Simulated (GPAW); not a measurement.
**Ti3In: relaxation of cell and atoms with PBEsol**

The system is Ti3In.

```
In Ti
1.0
     4.15623    0.00000    0.00000
     0.00000    4.15623    0.00000
     0.00000    0.00000    4.15623
In Ti
1 3
Direct
  0.00000 0.00000 0.00000
  0.50000 0.50000 0.00000
  0.50000 0.00000 0.50000
  0.00000 0.50000 0.50000
```

The cell comes from a database or a generator and needn't be the stable form of this composition.

| Item | Value |
| --- | --- |
| Program | GPAW 26.7.0 |
| Task | relaxation of cell and atoms |
| Functional | PBEsol |
| Potentials or basis | PAW data sets generated in the run's folder for this functional |
| Cutoff | 600 eV |
| Basis | pw |
| k mesh | 6 × 6 × 6 |
| Occupations | fermi-dirac, width 0.05 eV |
| Spin | no spin polarisation |
| Target pressure | 2 GPa |
| Maxiter | 150 |
| Optimizer | BFGS |
| Fmax | 0.02 eV/Å |
| Max steps | 60 |
| Target pressure | 2 GPa |
| Convergence | density=1e-05 forces=0.0001 |

```
Relaxed volume                                         : 17.02 Å³/atom
Relaxed cell                                           : a = 4.083 Å, b = 4.083 Å, c = 4.083 Å, α = 90.00°, β = 90.00°, γ = 90.00°
Space group after relaxing (to 0.05 Å)                 : Pm-3m (No. 221)
Energy change on relaxing (the enthalpy is what falls) : -3.0 meV/atom
Ionic steps                                            : 4
Pressure after relaxing                                : 2.0 GPa
Band gap on the k mesh                                 : none (metal or under the smearing width)
```

The path:
| step | energy change (eV) | largest force (eV/Å) | pressure (GPa) | volume (Å³) |
| --- | --- | --- | --- | --- |
| 1 | 0.0000 | 0.0000 | -4.08 | 71.80 |
| 2 | -0.0099 | 0.0000 | -3.32 | 71.27 |
| 3 | -0.0089 | 0.0000 | 2.31 | 67.91 |
| 4 | -0.0122 | 0.0000 | 1.99 | 68.09 |

Final structure:
```xyz
4
Lattice="4.0834 0.0000 0.0000 0.0000 4.0834 0.0000 0.0000 0.0000 4.0834" Properties=species:S:1:pos:R:3 pbc="T T T"
In    0.0000    0.0000    0.0000
Ti    2.0417    2.0417    0.0000
Ti    2.0417    0.0000    2.0417
Ti    0.0000    2.0417    2.0417
```

Levels at points of the mesh, in eV from the Fermi level:
| k point | band 22 | band 23 | band 24 | band 25 | band 26 | band 27 |
| --- | --- | --- | --- | --- | --- | --- |
| (0.00, 0.00, 0.00) | -1.01 | -1.01 | -1.01 | 0.82 | 0.82 | 0.82 |
| (0.50, 0.00, 0.00) | -1.46 | -0.70 | -0.16 | 0.53 | 0.53 | 0.79 |
| (0.50, 0.50, 0.00) | -1.43 | -0.43 | -0.28 | -0.28 | 0.73 | 0.73 |
| (0.50, 0.50, 0.50) | -1.51 | -1.51 | -1.51 | 0.60 | 0.60 | 0.60 |

Wall time 110 s on 1 thread of Intel(R) Xeon(R) Platinum 8488C (Sapphire Rapids), on a shared host, peak memory 0.29 GiB.

Caveat: the real-space grid changes only in steps as the cell moves.
